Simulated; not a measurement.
In-115 fingerprints of the forms of ZnIn₂S₄

The numbers come from a DFT calculation (PBE, plane waves and PAW, scalar-relativistic, 420 eV cutoff). Q(In-115) = 772.0 mb, I = 9/2. The cells come from the Materials Project (computed, not necessarily observed phases), with the atoms as given. Forces reach 0.2 eV/Å in them. Spin–orbit coupling is left out.

Problem. Rank the structures by their largest In-115 |C_Q|, smallest first.
A.
ZnIn2S4
Space group Fd-3m:1 (No. 227); a = 10.7523 Å.

| site | Wyckoff | site symmetry | x | y | z |
| --- | --- | --- | --- | --- | --- |
| Zn | 8a | -43m | 0.7500 | 0.7500 | 0.2500 |
| In | 16d | .-3m | 0.1250 | 0.3750 | 0.8750 |
| S | 32e | .3m | 0.3706 | 0.3706 | 0.8706 |
B.
ZnIn2S4
Space group P2/m (No. 10); a = 6.7189, b = 3.8868, c = 12.7345 Å, β = 99.96°.

```
site  Wyckoff  site symmetry       x       y       z
  Zn       2m              m  0.2383  0.0000  0.7001
 In3       1a            2/m  0.0000  0.0000  0.0000
 In4       2n              m  0.7229  0.5000  0.6858
 In5       1e            2/m  0.5000  0.5000  0.0000
  S7       2m              m  0.1071  0.0000  0.3757
  S8       2n              m  0.6419  0.5000  0.3681
  S9       2n              m  0.7979  0.5000  0.8892
 S10       2m              m  0.7043  0.0000  0.1101
```

Solution. A (3.02 MHz), B (178 MHz).

Timing: of two timed runs behind this (inputs of 14 atoms), the shorter took 27 s of wall time and the longer 63 s, on one thread of AMD EPYC 7R13 (Zen 3) or Arm Neoverse V1. Launch command: `dft run input.yaml --threads 1 --pin off --max-ram 2560MiB --backend cpu --events-out ev --progress --plain --runs-dir out`. The hosts were shared, and the program was a development build.
